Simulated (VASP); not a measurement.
Set up this calculation in VASP 6.6.1, as the native input.

| Property | Result |
| --- | --- |
| Task | relaxation of cell and atoms |
| Functional | PBEsol |
| Dispersion | D3 |
| Potentials or basis | VASP PAW PBE potentials, release 64 (Sb, Mg) |
| Cutoff | 600 eV |
| k mesh | 7 × 7 × 4 |
| Occupations | fermi-dirac, width 0.05 eV |
| Spin | no spin polarisation |
| Further INCAR settings | ALGO = Normal; EDIFF = 1e-07; IBRION = 2; EDIFFG = -0.01; NSW = 40; ISIF = 3 |

The structure of Mg3Sb2 lies in POSCAR:

```
Mg3Sb2
1.0
    4.5820000000      0.0000000000      0.0000000000
   -2.2910000000      3.9681284001      0.0000000000
    0.0000000000      0.0000000000      7.2440000000
Sb Mg
2 3
Direct
    0.6666666667      0.3333333333      0.7650000000
    0.3333333333      0.6666666667      0.2350000000
    0.0000000000      0.0000000000      0.0000000000
    0.6666666667      0.3333333333      0.3700000000
    0.3333333333      0.6666666667      0.6300000000
```

The input as run:

INCAR

```
PREC = Accurate
ENCUT = 600
EDIFF = 1E-7
ISMEAR = -1
SIGMA = 0.05
LREAL = False
LASPH = True
NELM = 80
ALGO = Normal
ISIF = 3
LWAVE = False
LCHARG = False
GGA = PS
IVDW = 11
IBRION = 2
NSW = 40
EDIFFG = -0.01
```

KPOINTS

```
regular mesh
0
Gamma
  7 7 4
```

Potentials or basis: VASP PAW PBE potentials, release 64 (Sb, Mg).

Command:

```sh
$ cat potpaw_PBE.64/Sb/POTCAR potpaw_PBE.64/Mg/POTCAR > POTCAR
$ mpirun -np 1 vasp_std > vasp.out
```

Results of the run:

```yaml
Relaxed_volume: 25.22 Å³/atom
Relaxed_cell: a = 4.519 Å, b = 4.519 Å, c = 7.130 Å, α = 90.00°, β = 90.00°, γ = 120.00°
Space_group_after_relaxing_to_0.05_Å: P-3m1 (No. 164)
Energy_gained_by_relaxing: 13.4 meV/atom
Ionic_steps: 7
Pressure_after_relaxing: 0.0 GPa
Largest_force_after_relaxing: 0.005 eV/Å
Band_gap_on_the_k_mesh: 0.20 eV, indirect (least direct gap 1.19 eV)
Dispersion_energy_per_atom: -0.211 eV
```

Caveat: the PAW data sets were made with another functional, which shifts forces and pressure a little; spin-orbit coupling is left out, which moves the levels of the heavy elements; an odd mesh through Γ misses points on the zone boundary, where band edges often lie.

Run time: 2.5 min on 1 thread of AMD EPYC 9R45 (Zen 5), on a shared host, peak memory 0.32 GiB.
